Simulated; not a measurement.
CrN: single point with PBEsol

CrN:

```
Cr N
1.0
     2.67179    0.00000    0.00000
    -1.33589    2.31383    0.00000
     0.00000    0.00000    2.57894
Cr N
1 1
Cartesian
  1.3359 0.7713 1.2895
  0.0000 1.5426 0.0000
```

The cell comes from a database or a generator and needn't be the stable form of this composition.

| Property | Result |
| --- | --- |
| Program | unnamed code |
| Task | single point |
| Functional | PBEsol |
| Potentials or basis | built-in PAW |
| Cutoff | 420 eV (not typed: the program's choice for these potentials) |
| k mesh | 10 × 10 × 9 |
| Occupations | fermi-dirac, width 0.05 eV |
| Spin | collinear spin, program default start |
| Fixed moment | 0 μB |

| Property | Result |
| --- | --- |
| Pressure | -8.0 GPa |
| Net moment | 0.00 μB per cell |
| Absolute moment | 0.00 μB per cell |

Stress tensor (GPa, compression positive):
```
-8.12  0.00  0.00
 0.00 -8.12  0.00
 0.00  0.00 -7.72
```

Wall time 1.4 s on 2 threads of Intel(R) Xeon(R) Platinum 8375C CPU @ 2.90GHz (Ice Lake) (shared host), peak memory 0.35 GiB.

Caveat: the pressure holds a Pulay correction of +0.7 GPa for the finite cutoff; the total moment is fixed, so each spin has its own Fermi level; the PAW data sets come from PBE, with cores solved anew for the run's functional, which leaves a small shift of forces and pressure; the thresholds are loose for stress.
